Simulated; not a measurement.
HfSc under changes of volume

One of the cells (23.203 Å³/atom); the others are scaled copies at fixed shape and fractional positions:

```
Hf Sc
1.0
     3.24012    0.00000    0.00000
    -1.62006    2.80603    0.00000
     0.00000    0.00000    5.10413
Hf Sc
1 1
Direct
  0.66667 0.33333 0.50000
  0.33333 0.66667 0.00000
```

The cell comes from a database or a generator and needn't be the stable form of this composition.

* Program: an electronic-structure code
* Functional: PBE
* Potentials or basis: all-electron LAPW, scalar-relativistic
* Cutoff: 211 eV (chosen from the basis error)
* Basis error allowed: 0.0005 eV/atom
* k mesh: 9 × 9 × 5
* Occupations: fermi-dirac, width 0.05 eV
* Spin: no spin polarisation

| volume (Å³/atom) | energy over the lowest point (meV/atom) | pressure (GPa) |
| --- | --- | --- |
| 21.811 | 21.72 | 5.4 |
| 22.275 | 9.09 | 3.4 |
| 22.739 | 2.01 | 1.6 |
| 23.203 | 0.00 | -0.1 |
| 23.667 | ? | ? |
| 24.131 | 9.42 | -3.0 |
| 24.595 | 20.09 | -4.3 |

Question: What does the run at 23.667 Å³/atom give?

Answer: Energy over the lowest point 2.61 meV/atom; pressure -1.6 GPa.

Worked out: A Birch-Murnaghan fit of order 3 (a polynomial in V^(-2/3)) to the other rows has its minimum at 23.17 Å³/atom with B0 = V·E''(V) = 80 GPa and B' = 3.6 at fixed shape and positions, which overstates the stiffness. It gives 2.60 meV/atom at 23.667 Å³/atom, against the run's 2.61, and -dE/dV = -1.6 GPa, against -1.6.

Energies are extrapolated to zero smearing.

Timing: 7 timed runs behind this (PBE single point; inputs of 2 atoms) took 23 to 24 s of wall time each (median 24 s), on one thread of Arm Neoverse V1. Launch command: `dft run input.yaml --threads 1 --pin off --max-ram 3072MiB --backend cpu --events-out ev --progress --plain --runs-dir out`. The hosts were shared, and the program was a development build.
